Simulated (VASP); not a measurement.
Wanted: the native input for a VASP 6.6.1 run.

| Item | Value |
| --- | --- |
| Task | band structure |
| Functional | r2SCAN |
| Potentials or basis | VASP PAW PBE potentials, release 64 (Si, N, O) |
| Cutoff | 520 eV |
| k mesh | 4 × 4 × 4 |
| Occupations | gaussian, width 0.02 eV |
| Spin | no spin polarisation |
| Further INCAR settings | ALGO = Normal; EDIFF = 1e-07 |

The structure of Si2N2O lies in POSCAR:

```
Si2N2O
1.0
    4.4640200000     -2.7596800000      0.0000000000
    4.4640200000      2.7596800000      0.0000000000
    0.0000000000      0.0000000000      4.8669700000
Si N O
4 4 2
Direct
    0.0260900000      0.3274600000      0.2710200000
    0.9739100000      0.6725400000      0.7710200000
    0.3274600000      0.0260900000      0.7710200000
    0.6725400000      0.9739100000      0.2710200000
    0.0944900000      0.3425100000      0.6160400000
    0.9055100000      0.6574900000      0.1160400000
    0.3425100000      0.0944900000      0.1160400000
    0.6574900000      0.9055100000      0.6160400000
    0.7890900000      0.2109100000      0.2186000000
    0.2109100000      0.7890900000      0.7186000000
```

The cell comes from a database or a generator and needn't be the stable form of this composition.

One way to write it, as run:

INCAR

```
ALGO = Normal ; EDIFF = 1E-7
ENCUT = 520 ; ISIF = 2
ISMEAR = 0 ; LASPH = T
LCHARG = F ; LMIXTAU = T
LREAL = F ; LWAVE = F
METAGGA = R2SCAN ; NELM = 60
PREC = Accurate ; SIGMA = 0.02
```

KPOINTS

```
k-points
0
Gamma
  4 4 4
```

KPOINTS_OPT

```
path GXSRAZGYX1A1TY,ZT
15
line-mode
reciprocal
 0.0000000000  0.0000000000  0.0000000000  G
 0.3455443912 -0.3455443912  0.0000000000  X

 0.3455443912 -0.3455443912  0.0000000000  X
 0.0000000000 -0.5000000000  0.0000000000  S

 0.0000000000 -0.5000000000  0.0000000000  S
 0.0000000000 -0.5000000000 -0.5000000000  R

 0.0000000000 -0.5000000000 -0.5000000000  R
 0.3455443912 -0.3455443912 -0.5000000000  A

 0.3455443912 -0.3455443912 -0.5000000000  A
 0.0000000000  0.0000000000 -0.5000000000  Z

 0.0000000000  0.0000000000 -0.5000000000  Z
 0.0000000000  0.0000000000  0.0000000000  G

 0.0000000000  0.0000000000  0.0000000000  G
-0.5000000000 -0.5000000000  0.0000000000  Y

-0.5000000000 -0.5000000000  0.0000000000  Y
-0.3455443912 -0.6544556088  0.0000000000  X1

-0.3455443912 -0.6544556088  0.0000000000  X1
-0.3455443912 -0.6544556088 -0.5000000000  A1

-0.3455443912 -0.6544556088 -0.5000000000  A1
-0.5000000000 -0.5000000000 -0.5000000000  T

-0.5000000000 -0.5000000000 -0.5000000000  T
-0.5000000000 -0.5000000000  0.0000000000  Y

 0.0000000000  0.0000000000 -0.5000000000  Z
-0.5000000000 -0.5000000000 -0.5000000000  T
```

Potentials or basis: VASP PAW PBE potentials, release 64 (Si, N, O).

Run with:

```sh
$ cat potpaw_PBE.64/Si/POTCAR potpaw_PBE.64/N/POTCAR potpaw_PBE.64/O/POTCAR > POTCAR
$ mpirun -np 1 vasp_std > vasp.out
```

Results of the run:

```json
{"Pressure": "-2.4 GPa", "Largest force": "0.142 eV/Å", "Band gap on the k mesh": "5.56 eV, direct", "Band gap along the path": "5.56 eV, direct"}
```

Caveat: the PAW data sets were made with another functional, which shifts forces and pressure a little.

Run time: 17 min on 1 thread of AMD EPYC 9R45 (Zen 5) (shared host), peak memory 0.25 GiB.
